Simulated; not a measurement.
Input and command of a plane-wave DFT calculation:

```yaml
crystal:
  lattice:
    - [1.500843248, 0.8665122532, 5.76671378]
    - [-1.500843248, 0.8665122532, 5.76671378]
    - [0.0, -1.7330245065, 5.76671378]
  atoms:
    - { symbol: Al, position: [0.80706128, 0.80706128, 0.80706128] }
    - { symbol: Al, position: [0.30673961, 0.30673961, 0.30673961] }
    - { symbol: O, position: [0.97182741, 0.97182741, 0.97182741] }
    - { symbol: O, position: [0.41787587, 0.41787587, 0.41787587] }
    - { symbol: O, position: [0.19349481, 0.19349481, 0.19349481] }
basis:
  ecutwfc: 420
kpoints:
  mp_grid: { grid: [12, 12, 12] }
hamiltonian:
  xc: lda
scf:
  occupations: { method: gaussian, width: 0.02 }
output:
  forces: true
  stress: true
  eigenvalues: true
relax:
  adjacent_minimum: "off"
  f_tol: 0.01
  max_steps: 60
  cell: { stress_tol: 0.05 }
```

```bash
dft run input.yaml --threads 1 --pin off --max-ram 2560MiB --backend cpu --events-out ev --progress --plain --runs-dir out
```

Processor: Oxide Virtual Turin-like Processor (Zen 5), 1 thread, on a host shared with other jobs.

Q: How long does it run, and how much memory does it take?

A: About 86 s on 1 thread of Oxide Virtual Turin-like Processor (Zen 5), on a shared host, peak memory 0.49 GiB. It solves 17 bands at 189 k points (the mesh reduced by symmetry) with about 817 plane waves (on the last cell), in 43 SCF iterations over 7 ionic steps.
